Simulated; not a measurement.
# TaWC2 (C2/m): notebook, part 2 of 2

The steps go on from the part before.

**4. Single point, PBE (strained by +1 %)**

Contents of input.yaml:

```yaml
crystal:
  lattice:
    - [1.5875736976, 0.9075109917, 5.1016196719]
    - [-1.5875736976, 0.9075109917, 5.1016196719]
    - [0.0, -1.8150219835, 5.1016196719]
  atoms:
    - { symbol: W, position: [0.0, 0.0, 0.0] }
    - { symbol: Ta, position: [0.5, 0.5, 0.5] }
    - { symbol: C, position: [0.250933, 0.250933, 0.250933] }
    - { symbol: C, position: [0.749067, 0.749067, 0.749067] }
hamiltonian:
  xc: pbe
  pseudopotentials: { kind: paw }
kpoints:
  mp_grid: { grid: [7, 7, 7] }
scf:
  occupations: { method: fermi_dirac, width: 0.05 }
output:
  forces: true
  stress: true
  eigenvalues: true
```

Potentials or basis: built-in PAW.

Started as:

```
dft run input.yaml --threads 2 --pin off --max-ram 5632MiB --backend cpu --events-out ev --progress --plain --runs-dir out
```

The program printed:

```text
Warning: RAYON_NUM_THREADS=2 ignored (pool sized by the plan → 2); use --threads N
basis.fft_grid_basis auto: the FFT boxes are laid along the combinations [[1, 0, -1], [0, 1, -1], [0, 0, 1]] of the cell's own vectors, 3.152, 3.152 and 5.415 Å long. The dense box has 24×24×40 points. Along the cell's own vectors, as sized, it would have 40×40×40, 2.78 times as many. basis.fft_grid_basis: typed keeps the cell's own vectors: state it where this run's energies or levels are differenced outside the engine with another run's, or held beside a run that keeps those vectors.
Engine: dft, x86_64-unknown-linux-gnu
Pseudopotentials: kind: paw
Pseudopotential: W, paw, valence charge 14, recommended cutoff 420 eV (normal), W.paw
Pseudopotential: Ta, paw, valence charge 13, recommended cutoff 420 eV (normal), Ta.paw
Pseudopotential: C, paw, valence charge 4, recommended cutoff 420 eV (normal), C.paw
Functional definition: PBE
  parameter kappa = 0.804
  parameter beta = 0.06672455060314922
  exchange = pbe_x(kappa = kappa, mu = beta*pi^2/3)
  correlation = pbe_c(beta = beta)
Crystal: 4 atoms, lattice volume = 44.101 Å³
Basis set: ecut = 420 eV, 845 PW (Γ), FFT grids on a1−a3, a2−a3, a3, exchange–correlation on 48×48×80 points (8 copies of the dense FFT grid, shifted against one another)
Bands: 22, of which v1, the nominal top of the filled ones, is band 18 counted from 1 (17 counted from 0)
Symmetry: 4 space group operations
Space group: C2/m (ITA 12), of the structure as read, at distance tolerance 3.5e-5 Å
k-points: 100 of 343
Non-local potential: W, projectors of the file, l = 0: 3, l = 1: 2, l = 2: 2, l = 3: 1
Non-local potential: Ta, projectors of the file, l = 0: 3, l = 1: 2, l = 2: 2, l = 3: 1
Non-local potential: C, projectors of the file, l = 0: 2, l = 1: 2, l = 2: 1
PAW form: soft (Blöchl's): semilocal exchange-correlation on the pseudo side does not see the compensation charge
PAW one-centre angular grid: W, 590 points (default); XC on 64 Gauss nodes
PAW one-centre angular grid: Ta, 590 points (default); XC on 64 Gauss nodes
PAW one-centre angular grid: C, 110 points (default); XC on 64 Gauss nodes
Initial density: superposition of atomic densities (neutral atoms: chi_scale 0, normalization atom), corrected by the library's trained network
Initial wavefunctions: pseudopotential atomic-orbital guess
Functional: x = pbe(κ = 0.804, μ = 0.2195149727645171), c = pbe(β = 0.06672455060314922)
SCF iter   1: F=—  HF=-20819.589980 eV  |F-HF|=—  |Δ(HF+E_count)|=         —  Δρ=6.13e-3  dr2=1.84e-2  ethr=1.77e-3  ⟨swp⟩=5.8  Hψ=10161  notcnv=0
preconditioner: auto → Kerker (q_TF=auto, 2.625 Å⁻¹)  [metal: Δε(μ)=0.032 eV  Ē_g=8.154 eV  σ=0.050 eV  W_gap=0.16  n_scr=16 (ndim 8)  ℏωp=24.4 eV  f_vac=0.000  D(μ)=1.56/eV (n_scr^D=16)]
SCF iter   2: F=—  HF=-20819.586450 eV  |F-HF|=—  |Δ(HF+E_count)|=   3.53e-3  Δρ=2.33e-3  dr2=1.65e-3  ethr=5.27e-5  ⟨swp⟩=1.2  Hψ=3039  notcnv=0
SCF iter   3: F=—  HF=-20819.586352 eV  |F-HF|=—  |Δ(HF+E_count)|=   9.79e-5  Δρ=8.67e-4  dr2=1.81e-4  ethr=4.72e-6  ⟨swp⟩=2.2  Hψ=2835  notcnv=0
SCF iter   4: F=—  HF=-20819.586384 eV  |F-HF|=—  |Δ(HF+E_count)|=   3.13e-5  Δρ=1.14e-4  dr2=5.57e-6  ethr=5.18e-7  ⟨swp⟩=2.1  Hψ=2983  notcnv=0
SCF iter   5: F=—  HF=-20819.586379 eV  |F-HF|=—  |Δ(HF+E_count)|=   4.99e-6  Δρ=3.84e-5  dr2=6.10e-7  ethr=1.59e-8  ⟨swp⟩=2.1  Hψ=3051  notcnv=0
SCF iter   6: F=-20819.586379 eV  HF=-20819.586379 eV  |F-HF|=1.57e-8  |Δ(HF+E_count)|=   6.37e-8  Δρ=9.09e-6  dr2=3.32e-8  ethr=2.86e-10  ⟨swp⟩=5.7  Hψ=8822  notcnv=0
SCF 1 converged in 6 iterations: F = -20819.586379 eV  dr2 = 3.32e-8
SCF converged after 6 iterations
Free energy (F): -20819.586379 eV
Harris-Foulkes:  -20819.586379 eV  (|F-HF|=1.57e-8)
Internal energy: -20819.572979 eV  (E = F + TS)
E sigma→0 (E₀):  -20819.579679 eV
Entropy (-TS):   -0.013400 eV (-3.350 meV/atom)
Fermi energy:    20.457826 eV
--- Per-component energies (eV) ---
  E_band       = -143.002538
  E_kinetic    = 995.010417
  E_local      = -1248.956480  (includes V_loc(G=0)·N_el)
  E_nonlocal   = 66.764940
  E_hartree    = 429.529150
  E_xc         = -583.052326
  E_vxc        = -564.096056  (∫ρ·V_xc dr)
  E_paw        = -17156.865394  (= ΣΔE_a)
  E_vpaw       = -250.783730  (= ΣTr[D̂ρ^β])
  E_aug_tail   = 0.000117  (compensation charges beyond the density's cutoff)
  E_ewald      = -3322.003402
  E_smearing   = -0.013400  (= −TS)
  E_closure    = -0.000000  (closes the sum)
  Σ components = -20819.586379   (vs F -20819.586379, Δ=0.00e0)
--- Forces (eV/Å), atoms counted from 1 ---
  atom   1  W      0.00000000     0.00000000    -0.00000000
  atom   2  Ta     0.00000000     0.00000000     0.00000000
  atom   3  C      0.00000000     0.00332331     0.03032903
  atom   4  C     -0.00000000    -0.00332331    -0.03032903
  max |Σ_I F_I| component: 3.47e-18 eV/Å
--- Stress (GPa, compression-positive) ---
       -7.406789      -0.000000      -0.000000
       -0.000000      -3.858617      -0.472502
       -0.000000      -0.472502      -5.990989
  P = ⅓ Tr σ = -5.7521 GPa (-57.521 kbar)
--- Band table (eV; the first three rows and the last of 100) ---
  k-point 0: bands = ["-54.8186", "-48.5722", "-19.1147", "-18.9288", "-18.9217", "-15.2266", "-14.8764", "-14.8677", "5.2703", "9.6985", "11.3393", "14.3593", "14.4481", "18.2293", "18.3514", "18.4846", "19.5988", "19.6649", "19.7332", "20.2029", "20.2656", "22.3361"]
  k-point 1: bands = ["-54.8149", "-48.5665", "-19.0993", "-18.9933", "-18.9460", "-15.2143", "-14.9716", "-14.9006", "5.7668", "9.2658", "11.9276", "14.6308", "14.7391", "16.6456", "17.3545", "17.4706", "18.4970", "19.7885", "20.6507", "21.5192", "21.8142", "22.2466"]
  k-point 2: bands = ["-54.8066", "-48.5536", "-19.1511", "-19.0646", "-18.9842", "-15.2007", "-15.1841", "-14.9546", "6.9947", "8.6897", "13.0416", "14.2583", "14.9595", "15.1975", "15.9899", "16.5253", "18.6287", "20.8380", "20.8968", "22.0127", "22.0587", "23.3172"]
  k-point 99: bands = ["-54.8151", "-48.5668", "-19.0863", "-18.9977", "-18.9394", "-15.2404", "-14.9737", "-14.8927", "6.9605", "7.3574", "14.1124", "14.2719", "15.2684", "15.7058", "15.9744", "16.6460", "18.5282", "19.5963", "21.2279", "21.3210", "21.9111", "22.2207"]
```

Run time: 1.4 s. Hardware: 2 threads of Intel Xeon 6975P-C (Granite Rapids), shared host; peak memory 0.44 GiB.

Results:

```
Free energy            : -20819.5864 eV
Pressure               : -5.8 GPa
Largest force          : 0.031 eV/Å
Band gap on the k mesh : none (metal or under the smearing width)
```

Forces in eV/Å, atoms in the order of the input:
```
W    0.000  0.000  0.000
Ta   0.000  0.000  0.000
C    0.000  0.003  0.030
C    0.000 -0.003 -0.030
```

Caveat: the pressure holds a Pulay correction of +0.3 GPa for the finite cutoff. The run has no spin-orbit coupling, so splittings on Ta, W are missing.

**5. The runs side by side**

```csv
cell,gap on the mesh (eV),pressure (GPa),largest force (eV/Å)
strained by -2 %,none,4.6,0.03
strained by -1 %,none,1.0,0.03
strained by +1 %,none,-5.8,0.03
```

Alike in all rows: task single point; level PBE; potentials or basis built-in PAW; no spin polarisation; k mesh 7 × 7 × 7; cutoff (eV) 420; smearing fermi-dirac 0.05 eV.

Total energies depend on the potentials used, so only differences within one code and one set of settings carry meaning.
